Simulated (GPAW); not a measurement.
Set up this calculation in GPAW 26.7.0, as an ASE script.

```
Task                : relaxation of cell and atoms
Functional          : PBE
Potentials or basis : GPAW PAW data sets (gpaw-data 1.2.1)
Cutoff              : 600 eV
Basis               : pw
k mesh              : 13 × 13 × 13
Occupations         : fermi-dirac, width 0.05 eV
Spin                : collinear spin, ferromagnetic start
Starting moments    : [1.0] μB
Maxiter             : 150
Optimizer           : LBFGS
Fmax                : 0.01 eV/Å
Max steps           : 100
Convergence         : density=1e-05 forces=0.0001
```

The structure of Ni lies in Ni.xyz:

```xyz
1
Lattice="0.0000000000 1.7375729330 1.7375729330 1.7375729330 0.0000000000 1.7375729330 1.7375729330 1.7375729330 0.0000000000" Properties=species:S:1:pos:R:3 pbc="T T T"
Ni     0.0000000000      0.0000000000      0.0000000000
```

One way to write it, as run:

run.py

```python
from ase.filters import FrechetCellFilter
from ase.io import read, write
from ase.optimize import LBFGS
from gpaw import GPAW, PW

atoms = read('Ni.xyz')
atoms.set_initial_magnetic_moments([1.0])

calc = GPAW(mode=PW(600),
            xc='PBE',
            kpts={'size': (13, 13, 13), 'gamma': True},
            occupations={'name': 'fermi-dirac', 'width': 0.05},
            nbands=17,
            convergence={'density': 1e-05, 'forces': 0.0001},
            maxiter=150,
            txt='gpaw.txt')
atoms.calc = calc
opt = LBFGS(FrechetCellFilter(atoms), trajectory='relax.traj', logfile='-')
done = opt.run(fmax=0.01, steps=100)
calc.write('gs.gpw')
write('result.traj', atoms)
print('Converged:', done)
print('Cell:', atoms.cell.cellpar().round(4))
print('Volume:', round(atoms.get_volume(), 4))
print(atoms.get_scaled_positions().round(5))
```

Potentials or basis: GPAW PAW data sets (gpaw-data 1.2.1), pw.

The run is started by

```console
$ OMP_NUM_THREADS=1 python run.py
```

It gave:

```yaml
Relaxed_volume: 10.98 Å³/atom
Relaxed_cell: a = 2.495 Å, b = 2.495 Å, c = 2.495 Å, α = 60.00°, β = 60.00°, γ = 60.00°
Space_group_after_relaxing_to_0.05_Å: Fm-3m (No. 225)
Energy_gained_by_relaxing: 15.3 meV/atom
Ionic_steps: 4
Pressure_after_relaxing: 0.0 GPa
Band_gap_on_the_k_mesh: none (metal or under the smearing width)
Net_moment: 0.64 μB per cell
Site_moments: Ni +0.68 μB
```

Caveat: each step starts from the last one's moments, so a moment once lost doesn't come back; the stock nickel data set gives pressures a few GPa off other programs; the real-space grid changes only in steps as the cell moves.

Wall time 67 s on 1 thread of Arm Neoverse V2 (shared host), peak memory 0.2 GiB.
